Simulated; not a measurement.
Theory: DFT PBE, scalar-relativistic, plane waves, PAW. All cells share a 420 eV cutoff and Γ-centred k meshes spaced at most about 0.3 Å⁻¹ (about 0.25 or finer for metals, 2π included). No spin polarisation.

All energies are static (0 K, no zero-point motion).

Problem. Which of these relaxed structures of AlBW is the lowest in energy?
1. Space group Cmcm (No. 63), orthorhombic, a = 3.220 Å, b = 13.993 Å, c = 3.122 Å. Al has 1 B at 2.32 Å, 4 Al at 2.64 Å, 4 W at 2.72 Å and 1 W at 2.94 Å; B is surrounded by 2 B at 1.83 Å, 1 Al at 2.32 Å and 6 W at 2.37–2.38 Å; W has 6 B at 2.37–2.38 Å, 4 Al at 2.72 Å, 1 Al at 2.94 Å and 6 W at 2.97–3.22 Å.
2. Space group P4/mmm (No. 123), tetragonal, a = 3.087 Å, c = 4.152 Å. Around Al lie 2 B at 2.08 Å and 8 W at 3.01 Å; B has 2 Al at 2.08 Å and 4 W at 2.18 Å; around W lie 4 B at 2.18 Å, 8 Al at 3.01 Å and 4 W at 3.09 Å.
3. Space group P6_3/mmc (No. 194), hexagonal, a = 3.638 Å, c = 8.229 Å. Al has 2 B at 2.06 Å and 6 W at 2.94 Å; B has 2 Al at 2.06 Å and 3 W at 2.10 Å; W has 3 B at 2.10 Å and 6 Al at 2.94 Å.

Solution. 1. The next of these, cell 2, lies 0.48 eV/atom higher. Counting B atoms around Al and W (those within 1.25 times the shortest such distance or 1.15 times the sum of covalent radii): cell 1 has Al 1, W 6; cell 2 has Al 2, W 4; cell 3 has Al 2, W 3. Cell 1 holds B–B chains (shortest 1.83 Å) (bonds between like non-metal atoms; other contacts aren't counted). Origin: cell 1, reached from a cell as deposited in COD, among other starts; cell 2 and cell 3, invented. Shaken at random and relaxed again, cell 1 came back.

Spin–orbit coupling, which can matter for W, is left out. Cells without such a test can be saddle points. Some candidate types were left out of the draw beforehand, so a known form may be missing.
